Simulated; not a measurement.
# LiH with Sr replacing Li: Gradients around a point defect

Defect: Sr replacing Li, cell charge +1, 54 atoms; a supercell of LiH (rock salt type, Fm-3m) built from a COD entry, with all atoms left at the host's positions.

```cif
data_structure
_symmetry_space_group_name_H-M 'P 1'
_symmetry_Int_Tables_number 1
_cell_length_a 8.6412
_cell_length_b 8.6412
_cell_length_c 8.6412
_cell_angle_alpha 60.000
_cell_angle_beta 60.000
_cell_angle_gamma 60.000
_cell_volume 456.25
loop_
_atom_site_label
_atom_site_type_symbol
_atom_site_fract_x
_atom_site_fract_y
_atom_site_fract_z
_atom_site_occupancy
Sr1 Sr 0.00000 0.00000 0.00000 1
Li2 Li 0.00000 0.00000 0.33333 1
Li3 Li 0.00000 0.00000 0.66667 1
Li4 Li 0.00000 0.33333 0.00000 1
Li5 Li 0.00000 0.33333 0.33333 1
Li6 Li 0.00000 0.33333 0.66667 1
Li7 Li 0.00000 0.66667 0.00000 1
Li8 Li 0.00000 0.66667 0.33333 1
Li9 Li 0.00000 0.66667 0.66667 1
Li10 Li 0.33333 0.00000 0.00000 1
Li11 Li 0.33333 0.00000 0.33333 1
Li12 Li 0.33333 0.00000 0.66667 1
Li13 Li 0.33333 0.33333 0.00000 1
Li14 Li 0.33333 0.33333 0.33333 1
Li15 Li 0.33333 0.33333 0.66667 1
Li16 Li 0.33333 0.66667 0.00000 1
Li17 Li 0.33333 0.66667 0.33333 1
Li18 Li 0.33333 0.66667 0.66667 1
Li19 Li 0.66667 0.00000 0.00000 1
Li20 Li 0.66667 0.00000 0.33333 1
Li21 Li 0.66667 0.00000 0.66667 1
Li22 Li 0.66667 0.33333 0.00000 1
Li23 Li 0.66667 0.33333 0.33333 1
Li24 Li 0.66667 0.33333 0.66667 1
Li25 Li 0.66667 0.66667 0.00000 1
Li26 Li 0.66667 0.66667 0.33333 1
Li27 Li 0.66667 0.66667 0.66667 1
H28 H 0.16667 0.16667 0.16667 1
H29 H 0.16667 0.16667 0.50000 1
H30 H 0.16667 0.16667 0.83333 1
H31 H 0.16667 0.50000 0.16667 1
H32 H 0.16667 0.50000 0.50000 1
H33 H 0.16667 0.50000 0.83333 1
H34 H 0.16667 0.83333 0.16667 1
H35 H 0.16667 0.83333 0.50000 1
H36 H 0.16667 0.83333 0.83333 1
H37 H 0.50000 0.16667 0.16667 1
H38 H 0.50000 0.16667 0.50000 1
H39 H 0.50000 0.16667 0.83333 1
H40 H 0.50000 0.50000 0.16667 1
H41 H 0.50000 0.50000 0.50000 1
H42 H 0.50000 0.50000 0.83333 1
H43 H 0.50000 0.83333 0.16667 1
H44 H 0.50000 0.83333 0.50000 1
H45 H 0.50000 0.83333 0.83333 1
H46 H 0.83333 0.16667 0.16667 1
H47 H 0.83333 0.16667 0.50000 1
H48 H 0.83333 0.16667 0.83333 1
H49 H 0.83333 0.50000 0.16667 1
H50 H 0.83333 0.50000 0.50000 1
H51 H 0.83333 0.50000 0.83333 1
H52 H 0.83333 0.83333 0.16667 1
H53 H 0.83333 0.83333 0.50000 1
H54 H 0.83333 0.83333 0.83333 1
```

Sites (sets of like atoms) are named by element and the number of their first atom in this list.

The defect sits at fractional position (0.0000, 0.0000, 0.0000).

Computed with an electronic-structure code: DFT, PBE, plane waves and PAW, scalar-relativistic, 420 eV cutoff, Γ-centred 3×3×3 k-points, Fermi–Dirac smearing 0.01 eV, cell charge +1.

V_zz is the principal component of the electric field gradient with the largest magnitude, η = (V_xx − V_yy)/V_zz and C_Q = eQV_zz/h.

Moments used: Q(87Sr) = 305.0 mb; Q(2H) = 2.858 mb; Q(7Li) = -40.10 mb.

Problem. What gradients do the nuclei at and around the defect feel?

Solution. The run is not spin-polarised.

| site | atoms alike | distance (Å) | V_zz (10²¹ V/m²) | η | C_Q (MHz) |
| --- | --- | --- | --- | --- | --- |
| Sr | 1 | 0.00 | 0.00 | – | 0 |
| H30 | 6 | 2.04 | 0.37 | 0.00 | 0.026 |
| Li2 | 12 | 2.88 | 0.083 | 0.03 | -0.080 |
| H28 | 8 | 3.53 | <0.005 | – | ≈0 |
| Li15 | 6 | 4.07 | 0.016 | 0.00 | -0.016 |
| H32 | 12 | 4.55 | 0.005 | 0.53 | 0.000 |
| Li5 | 8 | 4.99 | <0.005 | – | ≈0 |
| H41 | 1 | 6.11 | 0.00 | – | 0 |

In the pure host every site is cubic and has no gradient, so all of these come from the defect and its images; values under about 0.05 can also be numerical noise.

The impurity has 6 H at 2.04 Å.

The defect repeats with the cell of 54 atoms, so it feels its images. H32, Li5 and H41 lie about as near to a second image as to the first, so V_zz and η there (zeros too) aren't those beside a lone defect. A uniform background compensates the cell's charge. Without spin–orbit coupling (the program notes it for Sr) the gradients can shift by some per cent, and by up to a factor of two, as the program warns. The cell keeps the host's lattice, and with the defect in it the PBE pressure is 5 GPa (in a charged cell this depends on the convention for the mean potential). The neighbours have not yet relaxed around the defect (largest force 1.7 eV/Å), and relaxing can change the values around it severalfold.

The run took 24 s of wall time (24 s of CPU time) and 0.81 GiB at its peak, on 1 thread of Arm Neoverse V2 (aarch64; 8 cores open to the job, memory cap 2.5 GiB, no GPU), a shared host with a load of 0.7 a core.
